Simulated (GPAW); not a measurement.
# PdPt (R-3m) in GPAW: equation of state

How stiff is PdPt in PBE, and what volume does it want? The cell is scaled to several volumes.

Everything below comes from runs of GPAW 26.7.0. Logs are shortened: lines on timing, memory, paths and dates and some standing lists are left out, and cuts for length are marked. The log counts tension as positive stress, the text compression.

## Step 1: Starting point

The structure is trigonal, space group R-3m (No. 166). Conventional cell: a = 2.767 Å, b = 2.767 Å, c = 13.681 Å, α = 90.00°, β = 90.00°, γ = 120.00°. Around Pt (site symmetry -3m) lie 6 Pt at 2.77 Å and 6 Pd at 2.78 Å. Around Pd (site symmetry -3m) lie 6 Pd at 2.77 Å and 6 Pt at 2.78 Å.

The cell comes from a database or a generator and needn't be the stable form of this composition.

## Step 2: Equation of state, PBE

Input file run.py:

```python
from ase import Atoms
from ase.eos import EquationOfState
from ase.io import Trajectory
from ase.units import GPa
from ase.parallel import parprint
from gpaw import GPAW, PW

atoms = Atoms(['Pt', 'Pd'],
              cell=[[1.3834012978, 0.7987071117, 4.5603668681],
                    [-1.3834012978, 0.7987071117, 4.5603668681],
                    [0.0, -1.5974142234, 4.5603668681]],
              scaled_positions=[[0.5, 0.5, 0.5],
                                [0.0, 0.0, 0.0]],
              pbc=True)

traj = Trajectory('eos.traj', 'w')
volumes, energies = [], []
for x in [0.94, 0.96, 0.98, 1.0, 1.02, 1.04, 1.06]:
    a = atoms.copy()
    a.set_cell(atoms.cell * x**(1 / 3), scale_atoms=True)
    calc = GPAW(mode=PW(600),
                xc='PBE',
                kpts={'size': (11, 11, 11), 'gamma': True},
                occupations={'name': 'fermi-dirac', 'width': 0.05},
                nbands=29,
                convergence={'density': 1e-05, 'energy': 1e-05},
                maxiter=150,
                txt=f'eos-{x:.2f}.txt')
    a.calc = calc
    energies.append(a.get_potential_energy(force_consistent=True))
    volumes.append(a.get_volume())
    p = -a.get_stress()[:3].mean() / GPa
    calc.write(f'eos-{x:.2f}.gpw')
    traj.write(a)
    parprint(f'{x:.2f} {volumes[-1]:10.4f} A^3 {energies[-1]:14.6f} eV {p:9.3f} GPa', flush=True)

v0, e0, B = EquationOfState(volumes, energies, eos='birchmurnaghan').fit()
parprint(f'V0 = {v0:.4f} A^3, E0 = {e0:.6f} eV, B0 = {B / GPa:.2f} GPa')
```

Potentials or basis: GPAW PAW data sets (gpaw-data 1.2.1), pw.

The run is started by

```bash
OMP_NUM_THREADS=1 mpirun -n 4 gpaw python run.py
```

The log of the run:

```text
__  _  _
 | _ |_)|_||  |
 |__||  | ||/\| - 26.7.0

Input parameters:
  mode=PW(ecut=600.0),
  convergence={'density': 1e-05, 'energy': 1e-05},
  kpts=MonkhorstPack(size=(11, 11, 11), gamma=True),
  maxiter=150,
  nbands=29,
  occupations=Occupations(name='fermi-dirac', width=0.05),
  xc=XC(name='PBE')

Diagonalizing LCAO Hamiltonian
Converting LCAO to pw mode

       Pt

       Pd

Atoms  # Å, Bohr magnetons
|   | symbol |        x |        y |        z |    initial magnetic moments |
|---|--------|----------|----------|----------|-----------------------------|
| 0 |     Pt | 0.000000 | 0.000000 | 6.700908 | ( 0.0000,  0.0000,  0.0000) |
| 1 |     Pd | 0.000000 | 0.000000 | 0.000000 | ( 0.0000,  0.0000,  0.0000) |

Unit cell  # Å
| periodic |         x |         y |        z |  lengths |    angles |
|----------|-----------|-----------|----------|----------|-----------|
|      yes |  1.355161 |  0.782402 | 4.467272 | 4.733406 | 33.272803 |
|      yes | -1.355161 |  0.782402 | 4.467272 | 4.733406 | 33.272803 |
|      yes |  0.000000 | -1.564805 | 4.467272 | 4.733406 | 33.272803 |

Number of symmetries: 12
Symmetry operations  # r_c * U_cc + t_c -> r_c
|    | kind |            matrix            |
|----|------|------------------------------|
|  0 |  E   |  1, 0, 0,  0, 1, 0,  0, 0, 1 |
|  1 |  σ   |  1, 0, 0,  0, 0, 1,  0, 1, 0 |
|  2 |  σ   |  0, 1, 0,  1, 0, 0,  0, 0, 1 |
|  3 |  C3  |  0, 1, 0,  0, 0, 1,  1, 0, 0 |
|  4 |  C3  |  0, 0, 1,  1, 0, 0,  0, 1, 0 |
|  5 |  σ   |  0, 0, 1,  0, 1, 0,  1, 0, 0 |
|  6 |  C2  |  0, 0,-1,  0,-1, 0, -1, 0, 0 |
|  7 |  S6  |  0, 0,-1, -1, 0, 0,  0,-1, 0 |
|  8 |  S6  |  0,-1, 0,  0, 0,-1, -1, 0, 0 |
|  9 |  C2  |  0,-1, 0, -1, 0, 0,  0, 0,-1 |
| 10 |  C2  | -1, 0, 0,  0, 0,-1,  0,-1, 0 |
| 11 |  i   | -1, 0, 0,  0,-1, 0,  0, 0,-1 |

BZ-sampling:
  Number of BZ points: 1331
  Number of IBZ points: 146

  Monkhorst-Pack size: [11, 11, 11]
  Monkhorst-Pack shift: [0, 0, 0]

K-points  # in reciprocal-cell coordinates
|     |                                coordinates |     weight |
|-----|--------------------------------------------|------------|
|   0 | (  0.00000000,   0.00000000,   0.00000000) | 0.00075131 |
|   1 | (  0.09090909,   0.00000000,  -0.09090909) | 0.00450789 |
|   2 | (  0.09090909,   0.00000000,   0.00000000) | 0.00450789 |
|   3 | (  0.09090909,   0.09090909,  -0.09090909) | 0.00450789 |
|   4 | (  0.09090909,   0.09090909,   0.00000000) | 0.00450789 |
|   5 | (  0.09090909,   0.09090909,   0.09090909) | 0.00150263 |
|   6 | (  0.18181818,  -0.09090909,  -0.09090909) | 0.00450789 |
|   7 | (  0.18181818,   0.00000000,  -0.18181818) | 0.00450789 |
|   8 | (  0.18181818,   0.00000000,  -0.09090909) | 0.00901578 |
|   9 | (  0.18181818,   0.00000000,   0.00000000) | 0.00450789 |
| ... |                                            |            |
| 145 | (  0.45454545,   0.45454545,   0.45454545) | 0.00150263 |

Plane wave coefficients: 975
Cutoff: 600.0 eV

Spin-components: 1 (collinear spins)
Bands:           29
Projectors:      12
Spin-degeneracy: 2
Datatype:        complex128

Parallelization:
  kpt:    4
  domain: 1
  band:   1

Density:
  Valence electrons: 32.0
  Components: 1
  Grid points: [27 27 27]
  Charge: 0.0  # |e|

Potential:
  Grid points: [27 27 27]

species:
  Pt:
    name:    Platinum
    Z:       78.0
    valence: 16
    core:    62
    charge:  0.0  # [|e|]
    compensation charges:
      type: gauss
      rc: 0.41  # [Å]
      lmax: 2
    cutoffs:
      filter: 2.26  # [Å]
      core: 2.26  # [Å]
    projectors
    | kind |    occ | energy [eV] | rcut [Å] |
    |------|--------|-------------|----------|
    |   6s |  1.000 |      -5.628 |    1.307 |
    |   5p |  6.000 |     -56.051 |    1.371 |
    |   6p |  0.000 |      -0.845 |    1.371 |
    |   5d |  9.000 |      -6.153 |    1.307 |
    |    s |        |      21.583 |    1.307 |
    |    d |        |      21.058 |    1.307 |

    Using partial waves for Pt as LCAO basis

  Pd:
    name:    Palladium
    Z:       46.0
    valence: 16
    core:    30
    charge:  0.0  # [|e|]
    compensation charges:
      type: gauss
      rc: 0.38  # [Å]
      lmax: 2
    cutoffs:
      filter: 2.38  # [Å]
      core: 2.28  # [Å]
    projectors
    | kind |    occ | energy [eV] | rcut [Å] |
    |------|--------|-------------|----------|
    |   5s |  0.000 |      -3.315 |    1.228 |
    |   4p |  6.000 |     -51.209 |    1.360 |
    |   5p |  0.000 |      -0.314 |    1.360 |
    |   4d | 10.000 |      -4.047 |    1.228 |
    |    s |        |      23.896 |    1.228 |
    |    d |        |      23.165 |    1.228 |

    Using partial waves for Pd as LCAO basis

Reference energy: -637602.853486  # eV

eigensolver:
  PPCG
  Converge bands: occupied
  niter=2

density mixing:
  MSR1-Mixer
  Pratt-step length: 0.05
  Maximum mixing coefficient: 0.75
  Old densities: 10
  SVD Regularization: 0.005
  Good broyden scale: 1.0
  Trust region scale: 1.0
  Backstep threshold: 4.0
  History deletion threshold: 6.0
  Fourier metric: weight=20.0, sigma=0.015

occupation numbers:
  Fermi-Dirac:
    width: 0.0500  # eV

poisson solver:
  ecut: 4800.0  # eV

xc functional:
  name: PBE with 2 nearest neighbor stencil

convergence criteria:
- Maximum integral of absolute [dens]ity change: 1e-05 electrons / valence electron
- Maximum [total energy] change in last 3 cyles: 1e-05 eV / valence electron
- Maximum integral of absolute [eigenst]ate change: 4e-08 eV^2 / valence electron
maximum number of iterations: 150

SCF iterations
|iter     | |      energy | eigst |  dens |
|---------|-|-------------|-------|-------|
|iter:   1| |  -12.627095 | +0.18 |       |
|iter:   2| |  -11.486079 | -2.31 | -1.01 |
|iter:   3| |  -10.550982 | -2.08 | -1.11 |
|iter:   4| |  -10.259956 | -2.16 | -1.38 |
|iter:   5| |  -10.237604 | -3.65 | -1.94 |
|iter:   6| |  -10.230435 | -3.61 | -2.30 |
|iter:   7| |  -10.229784 | -4.40 | -2.55 |
|iter:   8| |  -10.229900 | -5.06 | -3.00 |
|iter:   9| |  -10.229915c| -6.89 | -4.07 |
|iter:  10| |  -10.229920c| -7.86c| -4.54 |
|iter:  11| |  -10.229921c| -8.63c| -5.37c|

Converged in 11 steps
Energy contributions relative to reference atoms: (reference = -637602.853486)

Energy contributions:
  Kinetic:           2.722678
  Coulomb:          -7.417539
  Zero:             -0.686105
  External:          0.000000
  Xc:               -4.832476
  Entropy:          -0.032956
  Spinorbit:         0.000000
  ----------------------------
  Free energy:     -10.246398
  Extrapolated:    -10.229921

dipole moment: (0.000000, 0.000000, -39.814634)  # |e|*Ang

Fermi level: 11.679
Eigenvalues  # (at kpt = [0.000, 0.000, 0.000])
| band index |      eig [eV] | occ [0-2] |
|------------|---------------|-----------|
|          0 |       -41.102 |     2.000 |
|        ... |               |           |
|          7 |         5.183 |     2.000 |
|          8 |         7.877 |     2.000 |
|          9 |         7.877 |     2.000 |
|         10 |         8.147 |     2.000 |
|         11 |         8.413 |     2.000 |
|         12 |         8.413 |     2.000 |
|         13 |        10.186 |     2.000 |
|         14 |        10.186 |     2.000 |
|         15 |        11.709 |     0.707 |
|         16 |        11.709 |     0.707 |
|         17 |        11.775 |     0.255 |
|         18 |        18.705 |     0.000 |
|         19 |        27.142 |     0.000 |
|         20 |        28.200 |     0.000 |
|         21 |        33.071 |     0.000 |
|         22 |        33.071 |     0.000 |
|        ... |               |           |
|         28 |        40.122 |     0.000 |

No gap
No difference between direct/indirect transitions

Stress tensor  # eV/Ang^3
|         x |         y |         z |
|-----------|-----------|-----------|
| -0.137479 |  0.000000 | -0.000000 |
| -0.000000 | -0.137479 | -0.000000 |
| -0.000000 | -0.000000 | -0.121325 |

# Writing to eos-0.94.gpw (mode='')
```

Wall time 5.5 min (4 MPI ranks of Arm Neoverse V2, shared host); peak memory 0.31 GiB.

What came out:

```yaml
Equilibrium_volume: 15.42 Å³/atom
Bulk_modulus_at_fixed_shape_and_positions: 206 GPa
Pressure_derivative_of_the_bulk_modulus: 5.6
```

Energy against volume, from the lowest point:
```csv
volume (Å³/atom),energy (meV/atom)
14.210,73.09
14.512,39.23
14.814,16.65
15.117,3.98
15.419,0.00
15.721,3.66
16.024,14.04
```

Caveat: the cell was scaled at fixed shape and fractional positions, which overstates the stiffness of a crystal with free parameters, most of all of layers and chains; the program warned that so skewed a cell can give wrong results. Spin-orbit coupling is left out, which matters for the levels of Pt.
